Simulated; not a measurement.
This script makes an equation of state with a fit of Ca3SnN, space group Pm-3m with the program's Python interface.

The script, `eos.py`:
```python
"""Equation of state of Ca3SnN."""

import warnings

import dft as az
import numpy as np

vectors0 = np.array([
    [5.896994, 0.0, 0.0],
    [0.0, 5.896994, 0.0],
    [0.0, 0.0, 5.896994],
])
sites = [
    ("Ca", [0.5, 0.0, 0.0]),
    ("Ca", [0.0, 0.5, 0.0]),
    ("Ca", [0.0, 0.0, 0.5]),
    ("Sn", [0.0, 0.0, 0.0]),
    ("N", [0.5, 0.5, 0.5]),
]


def make_crystal(cell):
    crystal = az.Crystal(lattice=az.Lattice.of(cell))
    for symbol, position in sites:
        crystal = crystal.atom(symbol, position)
    return crystal

warnings.simplefilter("ignore", az.DeckWarning)

# uniform scaling of the cell
volumes, energies, pressures = [], [], []
for scale in np.linspace(0.9, 1.1, 9):
    cell = vectors0 * scale ** (1 / 3)
    base = (
        make_crystal(cell).calculation()
        .pseudopotentials("paw")
        .occupations("fermi_dirac", width=150 * az.meV)  # smearing steadies the SCF of a metal
        .functional(az.Functional.PBE)
        .basis(500)  # a bare number is in eV
        .kpoints(4, 4, 4)
        .stress()
    )
    summary = base.run(threads=1).report
    volumes.append(abs(np.linalg.det(cell)) / len(sites))
    energies.append(summary["free_energy_ev"] / len(sites))
    pressures.append(np.trace(summary["stress_gpa"]) / 3)
    print(f"V = {volumes[-1]:8.4f} A^3/atom  F = {energies[-1]:.5f} eV/atom  P = {pressures[-1]:8.3f} GPa")

# third-order Birch-Murnaghan: a cubic in V^(-2/3)
x = np.array(volumes) ** (-2 / 3)
poly = np.polynomial.Polynomial.fit(x, energies, 3).convert()
roots = poly.deriv().roots()
x0 = min((r.real for r in roots if abs(r.imag) < 1e-9 and poly.deriv(2)(r.real) > 0), key=lambda r: abs(r - x.mean()))
v0 = x0 ** -1.5
b0 = 4 / 9 * poly.deriv(2)(x0) * v0 ** (-7 / 3) * 160.21766
b1 = 4 + 2 / 3 * x0 * poly.deriv(3)(x0) / poly.deriv(2)(x0)
print(f"V0 = {v0:.4f} A^3/atom, B0 = {b0:.1f} GPa, dB/dP = {b1:.2f}")
```

Its results, one of them left out:

| V (Å³/atom) | F less the lowest row shown (meV/atom) |
| --- | --- |
| 36.912 | 15.74 |
| 37.937 | 6.11 |
| 38.962 | 1.04 |
| 39.988 | 0.00 |
| 41.013 | 2.53 |
| 42.038 | 8.20 |
| 43.064 | 16.66 |
| 44.089 | 27.57 |
| 45.114 | ? |

What is the missing energy at 45.114 Å³ an atom?

A third-order Birch-Murnaghan fit, E = E0 + (9 V0 B0 / 16) [(t - 1)³ B' + (t - 1)² (6 - 4t)] with t = (V0/V)^(2/3), through the 8 rows shown gives V0 = 39.755 Å³, B0 = 22.2 GPa, B' = 3.82 and E0 = -0.09 meV. At V = 45.114 Å³, t = 0.91914, and the fit extrapolates to 40.65 meV. The run gave 40.63 meV, a miss of 0.02 meV.

Caveats:
- For a metal this k-point mesh is coarse: on a finer one energies can move by several to tens of meV an atom and pressures by half a GPa or more, differences at one mesh by less.
- Pressure is positive in compression.
- This cell is a computed structure, which may not be the phase found in nature.
- Processor time in the engine: 43 s on 1 thread of Intel(R) Xeon(R) Processor @ 2.30GHz (shared host), peak memory 0.66 GiB.
